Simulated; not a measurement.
Space group Fm-3m (No. 225). a = 8.969 Å, b = 8.969 Å, c = 8.969 Å, α = 90.00°, β = 90.00°, γ = 90.00°
```
atom site symmetry x y z
   K    4b m-3m  0.5000  0.0000  0.0000
  Rb    8c      -43m  0.2500  0.7500  0.7500
  Cr    4a m-3m  0.0000  0.0000  0.0000
   F   24e      4m.m  0.2156  0.0000  0.0000
```

Equation of state of this KRb2CrF6 structure (not necessarily the ground state), with shape and atoms relaxed at each volume where symmetry leaves them free. Method: DFT PBE, scalar-relativistic, plane waves, PAW.

Settings: cutoff 420 eV, Γ-centred mesh 6×6×6 on the computed 10-atom cell, Gaussian smearing of 0.02 eV; collinear spin.

```
V (Å³/atom) E − E(largest V) (meV/atom) P (GPa) gap on mesh (eV)
     15.874                        21.64     6.36              2.66
     16.416                         3.77     4.29              2.60
     16.957                        -7.75     2.57              2.55
     17.498                       -13.97     1.17              2.51
     18.039                       -15.89     0.00              2.47
     18.580                       -14.26    -0.94              2.44
     19.121                        -9.69    -1.72              2.40
     19.843                         0.00    -2.55              2.37
```

Fit a third-order Birch–Murnaghan equation to E(V).

V0 = 18.04 Å³/atom, B0 = 35 GPa, B0' = 5.6.

The cell holds one magnetic atom, so it can only be ferromagnetic; an antiferromagnetic order may lie lower.

Cost: 8 runs of about 19 core-minutes in all, on AMD EPYC (Zen 3) (shared hosts).